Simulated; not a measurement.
LaPO4: gradients before and after relaxing the atoms

Start: a structure deposited in the COD, atoms as given.

Space group P2_1/c (No. 14); a = 6.5034, b = 7.0705, c = 8.2804 Å, β = 126.59°.

| site | Wyckoff | site symmetry | x | y | z |
| --- | --- | --- | --- | --- | --- |
| La | 4e | 1 | 0.8191 | 0.1603 | 0.7185 |
| P | 4e | 1 | 0.3074 | 0.1639 | 0.6953 |
| O9 | 4e | 1 | 0.1974 | 0.0077 | 0.7497 |
| O13 | 4e | 1 | 0.1165 | 0.3315 | 0.6201 |
| O17 | 4e | 1 | 0.3270 | 0.1071 | 0.5252 |
| O21 | 4e | 1 | 0.5824 | 0.2168 | 0.8723 |

One atom of each set is listed.

Method: Kohn–Sham DFT, PBE, plane waves and PAW, scalar-relativistic, 420 eV cutoff, Γ-centred 5×3×4 k-points, Fermi–Dirac smearing 0.02 eV.

The largest force at the start is 1.2 eV/Å. Relaxing the ions at fixed cell moves them by 0.027 Å at most (atom 22, O) and 0.020 Å rms. End positions:

La (0.8202, 0.1598, 0.7188)
P (0.3095, 0.1639, 0.6961)
O9 (0.1964, 0.0070, 0.7522)
O13 (0.1174, 0.3328, 0.6191)
O17 (0.3303, 0.1077, 0.5251)
O21 (0.5865, 0.2146, 0.8734)

| site | moved (Å) | first shell before | first shell after | V_zz before (10²¹ V/m²) | η before |
| --- | --- | --- | --- | --- | --- |
| La | 0.007 | 9 O at 2.47–2.78 Å; also 1 O at 3.17 Å | 9 O at 2.47–2.80 Å; also 1 O at 3.18 Å | 10.09 | 0.55 |
| P | 0.011 | 4 O at 1.52–1.55 Å | 4 O at 1.54–1.56 Å | -0.91 | 0.47 |
| O9 | 0.026 | 1 P at 1.52 Å | 1 P at 1.55 Å | 7.72 | 0.25 |
| O13 | 0.016 | 1 P at 1.55 Å | 1 P at 1.56 Å | 7.38 | 0.12 |
| O17 | 0.022 | 1 P at 1.54 Å | 1 P at 1.55 Å | 7.45 | 0.20 |
| O21 | 0.027 | 1 P at 1.54 Å | 1 P at 1.54 Å | 7.93 | 0.29 |

(1) How do the gradients change?

## Answers

(1) 

| site | V_zz after | η after | change of V_zz |
| --- | --- | --- | --- |
| La | 9.96 | 0.60 | -0.13 |
| P | -0.86 | 0.69 | +0.05 |
| O9 | 8.38 | 0.23 | +0.66 |
| O13 | 7.75 | 0.13 | +0.37 |
| O17 | 7.79 | 0.17 | +0.34 |
| O21 | 8.16 | 0.26 | +0.23 |

The largest change of V_zz is on O9, from 7.72 to 8.38. In per cent, |V_zz| changes by -1 on La, -6 on P, +3 to +9 on O (all sites that start above 0.5). Where |V_zz| stays above 0.1, η moves most on P, from 0.47 to 0.69.

Without spin–orbit coupling (the program notes it for La) the gradients can shift by some per cent, and by up to a factor of two, as the program warns.
Before: At this cell the PBE pressure is 6 GPa, so with PBE the cell would grow if it were relaxed.

Of two timed runs behind this (inputs of 24 atoms), the shorter took 99 s of wall time and the longer 5 min, on one thread of Intel Xeon Platinum 8259CL (Skylake/Cascade Lake). Launch command: `dft run input.yaml --threads 1 --pin off --max-ram 3072MiB --backend cpu --events-out ev --progress --plain --runs-dir out`. The hosts were shared, so the times are rough. The program was a development build.
